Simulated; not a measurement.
# RuB2 (B2Ru-type): response to moved atoms and strain

Aim: move atoms of RuB2 (B2Ru-type) or strain its cell, and read the forces, the stress and the rise in energy.

Method: DFT PBE with spin–orbit coupling, plane waves, PAW.

2 further runs of the same task are left out: 1 for a known fault of the program, 1 that didn't finish. Runs told in other sessions of the task aren't counted.

### Step 1. The starting structure

The structure is orthorhombic, space group Pmmn (No. 59). Conventional cell: a = 2.874 Å, b = 4.656 Å, c = 4.052 Å, α = 90.00°, β = 90.00°, γ = 90.00°. B (site symmetry m) is surrounded by 3 B at 1.82 to 1.88 Å and 4 Ru at 2.16 to 2.28 Å. Ru (site symmetry mm2) is surrounded by 8 B at 2.16 to 2.28 Å.

As a file:

```
CELL_PARAMETERS angstrom
2.87398 0.00000 0.00000
0.00000 4.65586 0.00000
0.00000 0.00000 4.05222
ATOMIC_POSITIONS crystal
B 0.00000 0.80474 0.36356
B 0.00000 0.19526 0.36356
B 0.50000 0.30474 0.63644
B 0.50000 0.69526 0.63644
Ru 0.00000 0.00000 0.84780
Ru 0.50000 0.50000 0.15220
```

This cell comes from an earlier session at PBE with spin–orbit coupling: 9.037 Å³/atom at 0.00 GPa, on a 10×6×8 mesh.

The changes: atom 1 (B) moved 0.08 Å along y; strain e4 = +0.02, atoms carried along.

### Step 2. Atom 1 (B) moved 0.08 Å along y

The input, input.yaml:

```yaml
crystal:
  lattice:
    - [2.873977027, 0.0, 0.0]
    - [0.0, 4.6558644856, 0.0]
    - [0.0, 0.0, 4.0522194732]
  atoms:
    - { symbol: B, position: [0.0, 0.8219228679, 0.3635603199] }
    - { symbol: B, position: [0.0, 0.1952597628, 0.3635603199] }
    - { symbol: B, position: [0.5, 0.3047402372, 0.6364396801] }
    - { symbol: B, position: [0.5, 0.6952597628, 0.6364396801] }
    - { symbol: Ru, position: [0.0, 0.0, 0.8478035688] }
    - { symbol: Ru, position: [0.5, 0.5, 0.1521964312] }
basis:
  ecutwfc: 420
  ecutrho_ratio: 4
kpoints:
  mp_grid: { grid: [10, 6, 8] }
hamiltonian:
  xc: pbe
scf:
  occupations: { method: gaussian, width: 0.05 }
output:
  forces: true
  stress: true
  eigenvalues: true
  populations: true
  write_density: true
  write_potential: true
  elf: true
  volumetric_format: npy
magnetization:
  noncollinear: true
  spin_orbit: true
```

Launch:

```sh
> dft run input.yaml --threads 4 --pin off --max-ram 7168MiB --backend cpu --events-out ev --progress --plain --runs-dir out
```

What it wrote (excerpt; [...] marks lines left out):

```text
Warning: RAYON_NUM_THREADS=4 ignored (pool sized by the plan → 4); use --threads N
[...]
Pseudopotentials: kind: paw_fr
Pseudopotential: B, paw_fr, valence charge 3, recommended cutoff 420 eV (normal), B.paw#standard-fr
Pseudopotential: Ru, paw_fr, valence charge 16, recommended cutoff 420 eV (normal), Ru.paw#standard-fr
Functional definition: PBE
[...]
non-collinear run that drives no moment, with spin-orbit: no starting moment large enough to seed its density (crystal.atoms[].spin), no starting occupations that ask for one, no magnetisation constraint and no magnetic field, so the semilocal B_xc is pinned to zero
Crystal: 6 atoms, lattice volume = 54.222 Å³
Basis set: ecut = 420 eV, 1059 PW (Γ), exchange–correlation on 40×64×60 points (8 copies of the dense FFT grid, shifted against one another)
Bands: 56, of which v1, the nominal top of the filled ones, is band 44 counted from 1 (43 counted from 0)
Symmetry: 2 space group operations + 2 with time reversal
Magnetic group: BNS 6.19 (UNI 26), of the structure as read, at distance tolerance 3.8e-5 Å
k-points: 156 of 480 (time reversal used)
Projection manifold: j_resolved (fully-relativistic pseudo-atomic orbitals)
[...]
SCF iter   1: F=—  HF=-12392.993793 eV  |F-HF|=—  |Δ(HF+E_count)|=         —  Δρ=2.02e-1  dr2=3.71e1  dr2_m=0.00e0 (ungated)  ethr=3.10e-3  |M|=0.00e0 ∫|m|=0.00e0 μB  |m|>n=0.0e0 m-floor=0.0e0 τ_xc=0.0e0  β_m=0.30  ⟨swp⟩=6.0  Hψ=39776  notcnv=0  defer=16
[...]
SCF converged after 10 iterations
Magnetization: |M| = 0.0000 μB,  M = (+0.0000, +0.0000, +0.0000) μB
Absolute magnetization: 0.0000 μB (∫|m|)
  site 0: m = (+0.0000, +0.0000, +0.0000) μB, |m| = 0.0000 μB  (R = 0.72 Å)
  site 1: m = (+0.0000, +0.0000, +0.0000) μB, |m| = 0.0000 μB  (R = 0.72 Å)
  site 2: m = (+0.0000, +0.0000, +0.0000) μB, |m| = 0.0000 μB  (R = 0.75 Å)
  site 3: m = (+0.0000, +0.0000, +0.0000) μB, |m| = 0.0000 μB  (R = 0.75 Å)
  site 4: m = (+0.0000, +0.0000, +0.0000) μB, |m| = 0.0000 μB  (R = 0.88 Å)
  site 5: m = (+0.0000, +0.0000, +0.0000) μB, |m| = 0.0000 μB  (R = 0.89 Å)
Free energy (F): -12385.852756 eV
[...]
E sigma→0 (E₀):  -12385.851809 eV
Entropy (-TS):   -0.001894 eV (-0.316 meV/atom)
Fermi energy:    17.499103 eV
[...]
--- Forces (eV/Å), atoms counted from 1 ---
  atom   1  B      0.00000000    -1.37102523    -0.18541586
  atom   2  B      0.00000000     0.60819155     0.00463339
  atom   3  B      0.00000000     0.23279058    -0.01751943
  atom   4  B      0.00000000    -0.04514793    -0.09169470
  atom   5  Ru     0.00000000     0.21479626     0.10294905
  atom   6  Ru     0.00000000     0.36039686     0.18704103
[...]
--- Stress (GPa, compression-positive) ---
       -1.595225       0.000000       0.000000
        0.000000       1.514837       0.320064
        0.000000       0.320065       1.040215
  P = ⅓ Tr σ = 0.3199 GPa (3.199 kbar)
--- Band table (eV; the first three rows and the last of 156) ---
[...]
--- Löwdin populations: 6 sites ---
  site symbol       q [e]
     0      B      3.2714
     1      B      3.2778
     2      B      3.2679
     3      B      3.2702
     4     Ru     15.3921
     5     Ru     15.3985
  spilling = 0.002776 (of n_electrons = 44.000000)
```

Run time: 44 s. Hardware: 4 threads of Arm Neoverse V2, shared host; peak memory 1.1 GiB.

In short: volume 9.037 Å³/atom, pressure 0.32 GPa, no gap.

Forces on the atoms, as numbers:

```
atom  x (eV/Å)  y (eV/Å)  z (eV/Å)
  B1     0.000    -1.371    -0.185
  B2     0.000     0.608     0.005
  B3     0.000     0.233    -0.018
  B4     0.000    -0.045    -0.092
 Ru5     0.000     0.215     0.103
 Ru6     0.000     0.360     0.187
```

Density in a lattice plane of the grid's cell (edges 4.66 and 4.05 Å, at 0.000 of the third edge), which holds B and Ru.

Ten even steps from ' ' (0.08 e/Å³) to '@' (9.97 e/Å³):
```
####++--..                              ..::++##
@@@@##==..                              ..==##@@
@@@@%%++::                              ::++%%@@
%%%%**--..                              ..--**%%
**++--::                                  ::--++
::::..                                      ..::
                                                
                                                
                                                
                                                
                                                
                                                
                                                
                                                
                                                
                                                
....                                          ..
==--::..                                  ..::--
```
Columns run along the first of these edges and rows up along the second, over one cell in 24 and 18 even steps from the bottom left corner. Atoms in the plane (fractional): B at (0.82, 0.36), B at (0.20, 0.36), Ru at (0.00, 0.85).

ELF in the same plane.

Values, 10 rows by 12 columns:
```
0.36 0.67 0.53 0.22 0.20 0.16 0.15 0.16 0.21 0.22 0.53 0.66
0.34 0.64 0.51 0.23 0.20 0.11 0.08 0.11 0.21 0.24 0.51 0.64
0.61 0.49 0.26 0.30 0.24 0.08 0.04 0.08 0.23 0.29 0.27 0.49
0.27 0.29 0.46 0.52 0.34 0.09 0.03 0.08 0.31 0.51 0.47 0.32
0.65 0.64 0.51 0.46 0.42 0.18 0.07 0.15 0.40 0.49 0.50 0.64
0.85 0.64 0.03 0.06 0.46 0.35 0.17 0.29 0.48 0.13 0.02 0.49
0.87 0.72 0.10 0.21 0.62 0.44 0.26 0.38 0.62 0.30 0.08 0.61
0.71 0.72 0.64 0.65 0.62 0.39 0.29 0.35 0.59 0.67 0.65 0.73
0.26 0.26 0.38 0.50 0.41 0.31 0.30 0.30 0.39 0.50 0.41 0.28
0.62 0.51 0.24 0.23 0.25 0.24 0.25 0.24 0.25 0.23 0.24 0.51
```
Columns run along the first of these edges and rows up along the second, over one cell in 12 and 10 even steps from the bottom left corner. Atoms in the plane (fractional): B at (0.82, 0.36), B at (0.20, 0.36), Ru at (0.00, 0.85).

Both are smooth fields of the valence electrons: close to the nuclei they are not physical.

Maxima of ELF outside the ion cores: 0.88 on the B–B line, 0.8 Å from B; 0.69 beside B, off the lines to its neighbours, 0.8 Å from B.

### Step 3. Strain e4 = +0.02, atoms carried along

Changes to input.yaml since step 2:

```diff
@@ -3,6 +3,6 @@
     - [2.873977027, 0.0, 0.0]
-    - [0.0, 4.6558644856, 0.0]
-    - [0.0, 0.0, 4.0522194732]
+    - [0.0, 4.6558644856, 0.0465586449]
+    - [0.0, 0.0405221947, 4.0522194732]
   atoms:
-    - { symbol: B, position: [0.0, 0.8219228679, 0.3635603199] }
+    - { symbol: B, position: [0.0, 0.8047402372, 0.3635603199] }
     - { symbol: B, position: [0.0, 0.1952597628, 0.3635603199] }
@@ -26,6 +26,2 @@
   populations: true
-  write_density: true
-  write_potential: true
-  elf: true
-  volumetric_format: npy
 magnetization:
```

Launch:

```sh
> dft run input.yaml --threads 4 --pin off --max-ram 7168MiB --backend cpu --events-out ev --progress --plain --runs-dir out
```

What it wrote (excerpt; [...] marks lines left out):

```text
Warning: RAYON_NUM_THREADS=4 ignored (pool sized by the plan → 4); use --threads N
[...]
[... 4 set-up lines as earlier in the session ...]
[...]
non-collinear run that drives no moment, with spin-orbit: no starting moment large enough to seed its density (crystal.atoms[].spin), no starting occupations that ask for one, no magnetisation constraint and no magnetic field, so the semilocal B_xc is pinned to zero
Crystal: 6 atoms, lattice volume = 54.217 Å³
Basis set: ecut = 420 eV, 1069 PW (Γ), exchange–correlation on 40×64×60 points (8 copies of the dense FFT grid, shifted against one another)
Bands: 56, of which v1, the nominal top of the filled ones, is band 44 counted from 1 (43 counted from 0)
[...]
Free energy (F): -12385.887430 eV
[...]
E sigma→0 (E₀):  -12385.886349 eV
Entropy (-TS):   -0.002161 eV (-0.360 meV/atom)
Fermi energy:    17.543366 eV
[...]
--- Forces (eV/Å), atoms counted from 1 ---
  atom   1  B      0.00000000     0.01619571     0.08866311
  atom   2  B      0.00000000     0.01929008    -0.09220754
  atom   3  B     -0.00000000    -0.01929008     0.09220754
  atom   4  B     -0.00000000    -0.01619571    -0.08866311
  atom   5  Ru     0.00000000    -0.23907289     0.00834028
  atom   6  Ru    -0.00000000     0.23907289    -0.00834028
[...]
--- Stress (GPa, compression-positive) ---
        0.073698       0.000000       0.000000
        0.000000       0.100252      -5.401253
        0.000000      -5.401253       0.220350
  P = ⅓ Tr σ = 0.1314 GPa (1.314 kbar)
--- Band table (eV; the first three rows and the last of 156) ---
[...]
--- Löwdin populations: 6 sites ---
  site symbol       q [e]
     0      B      3.2733
     1      B      3.2684
     2      B      3.2684
     3      B      3.2733
     4     Ru     15.3975
     5     Ru     15.3975
  spilling = 0.002762 (of n_electrons = 44.000000)
```

It took 26 s on 4 threads of Arm Neoverse V2, shared host; peak memory 1 GiB.

This gives: volume 9.036 Å³/atom, pressure 0.13 GPa, a metal on this mesh.

Forces on the atoms, as numbers:

```
atom  x (eV/Å)  y (eV/Å)  z (eV/Å)
  B1     0.000     0.016     0.089
  B2     0.000     0.019    -0.092
  B3     0.000    -0.019     0.092
  B4     0.000    -0.016    -0.089
 Ru5     0.000    -0.239     0.008
 Ru6     0.000     0.239    -0.008
```

### Step 4. The distortions side by side

| change | change of free energy (meV/atom) | largest force (eV/Å) | largest change of stress (GPa) |
| --- | --- | --- | --- |
| atom 1 (B) moved 0.08 Å along y | 8.83 | 1.384 | 1.61 |
| strain e4 = +0.02, atoms carried along | 3.05 | 0.239 | 5.40 |

Moving atom 1 by 0.08 Å meets a restoring force of 1.372 eV/Å along the move, a force constant of about 17.2 eV/Å². The strain e4 = +0.02 changes that stress component by -5.40 GPa (compression positive), a ratio of 270 GPa; that is a secant over a finite strain with the atoms carried along, not the elastic constant. No change lowers the energy by more than 0.5 meV/atom; other distortions weren't tried.
